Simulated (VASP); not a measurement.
Set up this calculation in VASP 6.6.1, as the native input.

```yaml
Task: single point
Functional: PBE
Potentials_or_basis: VASP PAW PBE potentials, release 64 (Ti_sv, S)
Cutoff: 520 eV
k_mesh: 6 × 6 × 6
Occupations: gaussian, width 0.1 eV
Spin: collinear spin, typed start
Starting_moments: "[1.0, 0.0] μB"
Dipole_correction: no
Further_INCAR_settings: ALGO = Normal; EDIFF = 1e-06; NBANDS = 20
```

The structure of TiS lies in POSCAR:

```
TiS
1.0
    3.2671706700      0.0000000000      0.0000000000
   -1.6335853300      2.8294529900      0.0000000000
    0.0000000000      0.0000000000      3.2170620000
Ti S
1 1
Direct
    0.6666666900      0.3333333400      0.0000000000
    0.0000000000      0.0000000000      0.5000000000
```

The cell comes from a database or a generator and needn't be the stable form of this composition.

These files were run (other wordings do the same):

INCAR

```
ALGO = Normal
EDIFF = 1E-6
ENCUT = 520
GGA = PE
ISIF = 2
ISMEAR = 0
ISPIN = 2
LASPH = T
LCHARG = F
LMAXMIX = 4
LORBIT = 11
LREAL = F
LWAVE = F
MAGMOM = 1 0
NBANDS = 20
NELM = 150
PREC = Accurate
SIGMA = 0.1
```

KPOINTS

```
k-points
0
Gamma
  6 6 6
```

Potentials or basis: VASP PAW PBE potentials, release 64 (Ti_sv, S).

The run is started by

```bash
$ cat potpaw_PBE.64/Ti_sv/POTCAR potpaw_PBE.64/S/POTCAR > POTCAR
$ mpirun -np 1 vasp_std > vasp.out
```

Results of the run:

```yaml
Pressure: 0.1 GPa
Band_gap_on_the_k_mesh: none (metal or under the smearing width)
Net_moment: 0.00 μB per cell
Valence_electrons_inside_the_program's_atomic_spheres: Ti 10.28; S 3.77
```

Caveat: the k mesh is coarse (spacing up to 0.37 Å⁻¹), so the values aren't converged.

It took 13 s on 1 thread of Intel(R) Xeon(R) Platinum 8488C (Sapphire Rapids), on a shared host, peak memory 0.16 GiB.
